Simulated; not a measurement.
Polymorphs and borrowed structures of CaCd2As2

CaCd2As2 was placed in 7 structures, taken from a database of computed structures, borrowed from other compounds or built from prototypes, and relaxed with PBEsol and then r2SCAN+rVV10 in a PAW code, symmetry kept. Energies are static, from a final single point; gaps are the least over its mesh and special points. Computed values for non-magnetic cells; some structures come from databases, others from prototypes and may be hypothetical.

```
                        start   ends in  volume (Å³/atom)  energy, r2SCAN+rVV10 (meV/atom)  gap, r2SCAN+rVV10 (eV)     shaken (PBEsol)
        NbS2Cl2 type (No. 12)      C2/m             24.96                              520                   metal          not tested
                CaAl2Si2 type     P-3m1             23.83                                0                    0.78  returns (10 atoms)
       BaCu2O2 type (No. 141)  I4_1/amd             25.76                              203                    0.35          not tested
database cell P-3m1 (5 atoms)     P-3m1             23.83                                0                    0.78  returns (10 atoms)
       CaBe2N2 type (No. 140)    I4/mcm             25.35                              538                   metal          not tested
       BaCu2S2 type (No. 139)    I4/mmm             23.61                              218                   metal          not tested
      CaSi2Ni2 type (No. 139)    I4/mmm             24.15                              431                   metal          not tested
```
Energies count from the lowest cell; the last column tells what a randomly displaced small cell does when relaxed without symmetry, which tests only the distortions that fit it.

Of the symmetric cells the lowest is the one started from CaAl2Si2 type, which ends in P-3m1 (No. 164), 203 meV an atom below the next (BaCu2O2 type (No. 141)). Other structures, not tried here, could lie lower.

The start from database cell P-3m1 (5 atoms) relaxes into the same structure as CaAl2Si2 type.

The cells in order of energy (the first three):
- CaAl2Si2 type: P-3m1, 23.83 Å³ an atom. Ca has 6 As at 3.04 Å; Cd has 4 As at 2.70–2.84 Å; As has 4 Cd at 2.70–2.84 Å and 3 Ca at 3.04 Å.
- BaCu2O2 type (No. 141): I4_1/amd, 25.76 Å³ an atom. Ca has 6 As at 3.00–3.13 Å; Cd has 2 As at 2.52 Å; As has 2 Cd at 2.52 Å and 3 Ca at 3.00–3.13 Å.
- BaCu2S2 type (No. 139): I4/mmm, 23.61 Å³ an atom. Ca is surrounded by 8 As at 3.33 Å; Cd is surrounded by 4 As at 2.78 Å and 4 Cd at 2.94 Å; As is surrounded by 4 Cd at 2.78 Å and 4 Ca at 3.33 Å.

The lowest symmetric cell:
```xyz
5
Lattice="4.3866 0.0000 0.0000 -2.1933 3.7989 0.0000 0.0000 0.0000 7.1501" Properties=species:S:1:pos:R:3 pbc="T T T"
Ca    0.0000    0.0000    0.0000
Cd    0.0000    2.5326    4.5267
Cd    2.1933    1.2663    2.6234
As    0.0000    2.5326    1.6896
As    2.1933    1.2663    5.4605
```

Spin-orbit coupling is left out.

Wall time of the runs with 5 to 10 atoms in the input: r2SCAN+rVV10 single point (7 runs), 25 to 83 s each; r2SCAN+rVV10 relaxation (7 runs), 42 s to 4.9 min each; PBEsol relaxation (9 runs), 19 s to 4.8 min each. They ran on 2 to 4 threads of various Arm Neoverse and Intel Xeon processors. Launch command of the longest: `dft run input.yaml --threads 4 --pin off --max-ram 4608MiB --backend cpu --events-out ev --progress --plain --runs-dir out`. Each time covers all that its run computed. The hosts were shared, and the program was a development build.
